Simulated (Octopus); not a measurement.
# Ti2O (P-3m1) in Octopus: reference runs

Aim: a first look at Ti2O with PBE, on the cell as given.

Everything below comes from runs of Octopus 16.4. Logs are shortened: lines on timing, memory, paths and dates and some standing lists are left out, and cuts for length are marked.

## 1. Starting point

The structure is trigonal, space group P-3m1 (No. 164). Conventional cell: a = 2.919 Å, b = 2.919 Å, c = 4.713 Å, α = 90.00°, β = 90.00°, γ = 120.00°. Ti (site symmetry 3m) is surrounded by 3 O at 2.14 Å. O (site symmetry -3m) has 6 Ti at 2.14 Å as nearest neighbours.

## 2. Single point, PBE

File inp:

```
CalculationMode = gs
UnitsOutput = eV_Angstrom
PeriodicDimensions = 3
ExperimentalFeatures = yes
PseudopotentialSet = pseudodojo_pbe
%LatticeParameters
 1*angstrom | 1*angstrom | 1*angstrom
%
%LatticeVectors
 2.9194 | 0 | 0
 -1.4597 | 2.5282745638 | 0
 0 | 0 | 4.713
%
%ReducedCoordinates
 "Ti" | 0.3333333333 | 0.6666666667 | 0.72126
 "Ti" | 0.6666666667 | 0.3333333333 | 0.27874
 "O" | 0 | 0 | 0
%
%Spacing
 0.12164167*angstrom | 0.12164167*angstrom | 0.12402632*angstrom
%
DerivativesOrder = 8
%KPointsGrid
 10 | 10 | 6
%
KPointsUseSymmetries = yes
XCFunctional = gga_x_pbe + gga_c_pbe
SmearingFunction = fermi_dirac
Smearing = 0.05*eV
ExtraStates = 11
Eigensolver = chebyshev_filter
ConvRelDens = 3e-7
MaximumIter = 120
```

Potentials or basis: pseudodojo_pbe (PseudoDojo 0.5, PBE).

Run with:

```console
$ OMP_NUM_THREADS=1 octopus > out.log
```

out.log:

```text
Running octopus

[... 17 lines left out ...]

****************************** Species *******************************
  Species 'Ti'
    type             : pseudopotential
    file             : 'Ti.upf'
    file format      : UPF2
    valence charge   : 12.0
    atomic number    :  22
    form on file     : kleinman-bylander
    lmax             : 2
    llocal           : -1
    projectors per l : 2
    total projectors : 6
    application form : kleinman-bylander
    orbitals         : 10
    bound orbitals   : 10

  Species 'O'
    type             : pseudopotential
    file             : 'O.upf'
    file format      : UPF2
    valence charge   : 6.0
    atomic number    :   8
    form on file     : kleinman-bylander
    lmax             : 2
    llocal           : -1
    projectors per l : 2
    total projectors : 6
    application form : kleinman-bylander
    orbitals         :  4
    bound orbitals   :  4

**********************************************************************

***************************** Symmetries *****************************
Space group No.  164
International: P-3m1
Schoenflies: D3d^3
Info: The system has    12 symmorphic symmetries that can be used.
  Index                Rotation matrix                      Fractional translations
    1 :     1   0   0     0   1   0     0   0   1      0.000000    0.000000    0.000000
    2 :    -1   0   0     0  -1   0     0   0  -1      0.000000    0.000000    0.000000
    3 :     0   1   0    -1  -1   0     0   0   1      0.000000    0.000000    0.000000
    4 :     0  -1   0     1   1   0     0   0  -1      0.000000    0.000000    0.000000
    5 :    -1  -1   0     1   0   0     0   0   1      0.000000    0.000000    0.000000
    6 :     1   1   0    -1   0   0     0   0  -1      0.000000    0.000000    0.000000
    7 :     0   1   0     1   0   0     0   0  -1      0.000000    0.000000    0.000000
    8 :     0  -1   0    -1   0   0     0   0   1      0.000000    0.000000    0.000000
    9 :     1   0   0    -1  -1   0     0   0  -1      0.000000    0.000000    0.000000
   10 :    -1   0   0     1   1   0     0   0   1      0.000000    0.000000    0.000000
   11 :    -1  -1   0     0   1   0     0   0  -1      0.000000    0.000000    0.000000
   12 :     1   1   0     0  -1   0     0   0   1      0.000000    0.000000    0.000000
Info: The system also has     0 nonsymmorphic symmetries (not used for electrons).
**********************************************************************

Input: [CurvMethod = curv_affine]
Input: [DerivativesStencil = stencil_stargeneral]

****************************** Lattice *******************************
  Lattice Vectors [A]
    2.919400    0.000000    0.000000
   -1.459700    2.528275    0.000000
    0.000000    0.000000    4.713000
  Cell volume =            34.7869 [A^3]
  Reciprocal-Lattice Vectors [A^-1]
    2.152218    1.242584   -0.000000
    0.000000    2.485167    0.000000
    0.000000   -0.000000    1.333160
  Cell angles [degree]
    alpha =   90.000
    beta  =   90.000
    gamma =  120.000
**********************************************************************

Checking if the generated full k-point grid is symmetric

    72 k-points generated from parameters :
 ---------------------------------------------------
    n =   10   10    6

    s1  =  0.00  0.00  0.00

   index |      weight  |             coordinates              |
       1 |     0.001667 |    0.000000    0.000000    0.000000  |
       2 |     0.010000 |    0.100000    0.000000    0.000000  |
       3 |     0.003333 |    0.000000    0.000000    0.166667  |
       4 |     0.010000 |    0.100000    0.100000    0.000000  |
       5 |     0.010000 |    0.100000    0.000000    0.166667  |
       6 |     0.010000 |   -0.100000    0.000000    0.166667  |
[... 64 lines left out ...]
      71 |     0.010000 |    0.400000    0.200000    0.500000  |
      72 |     0.005000 |    0.500000    0.000000    0.500000  |

Input: [SmearingFunction = fermi_dirac]
Input: [SymmetrizeDensity = yes]

******************************* States *******************************
Total electronic charge  =       30.000
Number of states         =       26
States block-size        =        4
**********************************************************************
[... 5 lines left out ...]
Simulation Box:
  Type = parallelepiped
  Lengths [A] = (   2.919,   2.919,   4.713)
Main mesh:
  Spacing [A] = ( 0.122, 0.122, 0.124)    volume/point [A^3] =      0.00159
  # inner mesh =      21888
  # total mesh =      66288
  Grid Cutoff [eV] =  2444.527652    Grid Cutoff [Ry] =   179.669484
**********************************************************************

Checking if the real-space grid is symmetric
Input: [StatesPack = yes]
Input: [StatesOrthogonalization = cholesky_serial]
[... 20 lines left out ...]
**********************************************************************

Info: FFT grid dimensions       = 24 x 24 x 38
      Total grid size           = 21888 (      0.2 MiB )
      Inefficient FFT grid. A better grid would be: 24 24 40
Input: [FilterPotentials = filter_TS]
Info: Pseudopotential for Ti
  Radii for localized parts:
    local part     =  1.2 A
    non-local part =  1.2 A
    orbitals       =  6.2 A

Info: Pseudopotential for O
  Radii for localized parts:
    local part     =  1.2 A
    non-local part =  1.1 A
    orbitals       =  3.8 A

Input: [RelativisticCorrection = non_relativistic]
[... 11 lines left out ...]
      Block       2 contains       4 states:       5 -       8
      Block       3 contains       4 states:       9 -      12
      Block       4 contains       4 states:      13 -      16
      Block       5 contains       4 states:      17 -      20
      Block       6 contains       4 states:      21 -      24
      Block       7 contains       2 states:      25 -      26
Info: Ground-state allocation done.
Info: Could not find 'restart/gs' directory for restart.
[... 18 lines left out ...]
** Warning:
**   Cannot do LCAO for all states because there are not enough atomic orbitals.
**   Required: 26. Available: 24. 2 orbitals will be randomized.

Info: Unnormalized total charge =     30.011441
Info: Renormalized total charge =     30.000000
Info: Setting up Hamiltonian.
Info: Performing initial LCAO calculation with     24 orbitals.
Info: Getting Hamiltonian matrix elements.

Eigenvalues [eV]
 #st  Spin   Eigenvalue      Occupation
#k =       1, k = (  0.000000,  0.000000,  0.000000)
   1   --   -48.290911       2.000000
   2   --   -48.086690       2.000000
   3   --   -25.163898       2.000000
   4   --   -24.329662       2.000000
   5   --   -24.329502       2.000000
   6   --   -24.196348       2.000000
[... 16 lines left out ...]
  23   --    12.590900       1.982156
  24   --    18.834695       0.000000
#k =       2, k = (  0.100000,  0.000000,  0.000000)
   1   --   -48.215158       2.000000
   2   --   -48.017759       2.000000
   3   --   -25.115586       2.000000
   4   --   -24.332443       2.000000
   5   --   -24.331432       2.000000
   6   --   -24.181760       2.000000
[... 16 lines left out ...]
  23   --    13.052242       0.021617
  24   --    19.108155       0.000000
[... 70 further k-points ...]
Fermi energy =    12.826414 eV
Generating random wavefunctions for states       25 and above
Orthogonalizing wavefunctions.
Info: Ground-state restart information will be written to 'restart/gs'.
Info: SCF using complex wavefunctions.
Info: Starting SCF iteration.

** Warning:
**   Symmetrization discrepancy ratio (scalar) =  5.08464E-02

*********************** SCF CYCLE ITER #    1 ************************
 etot  = -3.65891675E+03 abs_ev   =  7.01E+01 rel_ev   =  1.46E-01
 ediff =        1.34E+02 abs_dens =  2.57E+00 rel_dens =  8.57E-02
Matrix vector products: 1800
Converged eigenvectors: 0

#  State  KPoint  Eigenvalue [eV]  Occupation    Error
      1       1      -48.294547    2.000000   ( 8.2E-07)
      1       3      -48.287182    2.000000   ( 2.2E-06)
      1       2      -48.281519    2.000000   ( 1.9E-06)
      1       5      -48.274486    2.000000   ( 2.7E-05)
      1       6      -48.274472    2.000000   ( 2.3E-05)
      1       9      -48.270310    2.000000   ( 3.4E-06)
      1      25      -48.260263    2.000000   ( 6.3E-05)
      1      13      -48.258369    2.000000   ( 7.4E-06)

  [output of 1063 eigenvalues skipped: maximum error = 6.1E-02]

     15       7        7.986553    1.942106   ( 9.7E-03)
     16      68        7.996065    1.930396   ( 7.1E-03)
     15      29        8.057613    1.780188   ( 9.6E-03)
     16      57        8.075109    1.701826   ( 8.3E-03)
     16      35        8.119020    1.406811   ( 9.0E-03)
     15      14        8.156723    1.054702   ( 9.8E-03)
[... 9 lines left out ...]
     16      55        8.444011    0.007107   ( 4.5E-03)
     15       2        8.450897    0.006196   ( 6.7E-03)

  [output of 776 eigenvalues skipped: maximum error = 2.1E-01]

     26       2       24.920997    0.000000   ( 2.0E-01)
     26      13       24.957887    0.000000   ( 1.9E-01)
     26       4       24.968289    0.000000   ( 2.2E-01)
     26       6       25.011610    0.000000   ( 1.9E-01)
     26      29       25.085527    0.000000   ( 1.9E-01)
     26      14       25.362877    0.000000   ( 2.0E-01)
     26       3       26.182246    0.000000   ( 2.0E-01)
     26       1       27.698847    0.000000   ( 2.1E-01)

Density of states:

----------------------%-----------------------------------------------
----------------------%-----------------------------------------------
----------------------%-----------------------------------------------
----------------------%-----------------------------------------------
---------------------%%-------------------------------%---------------
%--------------------%%---------------------%--------%%---------------
%--------------------%%---------------------%-----%-%%%%--------------
%--------------------%%--------%-----------%%-----%-%%%%--------------
%--------------------%%--------%-----------%%----%%-%%%%--------------
%--------------------%%--------%-----------%%%--%%%%%%%%%%%%%%%%%-----
                                                   ^

Fermi energy =     8.162198 eV

**********************************************************************

** Warning:
**   Symmetrization discrepancy ratio (scalar) =  5.04751E-02

*********************** SCF CYCLE ITER #    2 ************************
 etot  = -3.67077100E+03 abs_ev   =  7.34E+00 rel_ev   =  1.51E-02
 ediff =        4.36E-01 abs_dens =  1.03E+00 rel_dens =  3.44E-02
Matrix vector products: 1800
Converged eigenvectors: 0

[... levels of this cycle ...]

Fermi energy =     7.686495 eV
[... 159 lines left out ...]
*********************** SCF CYCLE ITER #   16 ************************
 etot  = -3.68341697E+03 abs_ev   =  1.27E-05 rel_ev   =  2.58E-08
 ediff =        1.21E-06 abs_dens =  7.75E-07 rel_dens =  2.58E-08
Matrix vector products: 1800
Converged eigenvectors: 648

#  State  KPoint  Eigenvalue [eV]  Occupation    Error
      1       1      -49.518421    2.000000   ( 1.0E-08)
      1       3      -49.511406    2.000000   ( 8.2E-09)
      1       2      -49.506604    2.000000   ( 7.7E-09)
      1       5      -49.499902    2.000000   ( 7.7E-09)
      1       6      -49.499892    2.000000   ( 7.7E-09)
      1       9      -49.495149    2.000000   ( 6.8E-09)
      1      25      -49.485273    2.000000   ( 8.6E-09)
      1       4      -49.484683    2.000000   ( 6.4E-09)

  [output of 1064 eigenvalues skipped: maximum error = 3.9E-07]

     16      57        7.512031    1.788355   ( 2.3E-07)
     16      68        7.516468    1.770966   ( 2.9E-07)
     15       7        7.545737    1.623075   ( 7.9E-08)
     15      14        7.564030    1.498333   ( 6.6E-08)
     15      11        7.585480    1.320846   ( 1.1E-07)
     16      40        7.656907    0.635834   ( 1.6E-07)
[... 9 lines left out ...]
     16      55        7.926864    0.004205   ( 1.9E-07)
     15       2        7.937521    0.003399   ( 7.1E-08)

  [output of 775 eigenvalues skipped: maximum error = 4.3E-02]

     26      17       22.397488    0.000000   ( 2.4E-02)
     26       7       22.512645    0.000000   ( 2.2E-02)
     26       5       22.848008    0.000000   ( 1.7E-02)
     26      14       22.917134    0.000000   ( 3.0E-02)
     26       6       22.987083    0.000000   ( 2.0E-02)
     26       2       23.016434    0.000000   ( 2.3E-02)
     26       3       23.429335    0.000000   ( 2.8E-02)
     26       1       24.339414    0.000000   ( 1.0E-02)

Density of states:

----------------------%-----------------------------------------------
----------------------%-----------------------------------------------
----------------------%-----------------------------------------------
----------------------%-----------------------------------------------
----------------------%-----------------------------------------------
----------------------%---------------------------------%-------------
%---------------------%--------------------------------%%-------------
%---------------------%------------------------%----%--%%-------------
%---------------------%-----------%-----------%%----%%%%%%------------
%---------------------%%----------%-----------%%%--%%%%%%%%%%%-%%%----
                                                     ^

Fermi energy =     7.618739 eV

**********************************************************************

Info: SCF converged in   16 iterations

** Warning:
**   Some of the states are not fully converged!

Info: Number of matrix-vector products:      28800
Info: Finished writing information to 'restart/gs'.

Octopus emitted 19 warnings.
```

It took 12 min on 1 thread of Arm Neoverse V2, shared host; peak memory 2.1 GiB.

What came out:

```
Free energy            : -3683.4241 eV
Largest force          : 1.124 eV/Å
Band gap on the k mesh : none (metal or under the smearing width)
```

Forces on the atoms (eV/Å):
```
Ti   0.000  0.000  1.124
Ti   0.000  0.000 -1.124
O    0.000  0.000  0.000
```

Caveat: semilocal functionals often make such compounds metallic where correlation or magnetic order opens a gap, which also shifts bond lengths; forces of over 1 eV/Å show positions far from the minimum, so gaps and moduli don't describe the material at rest.
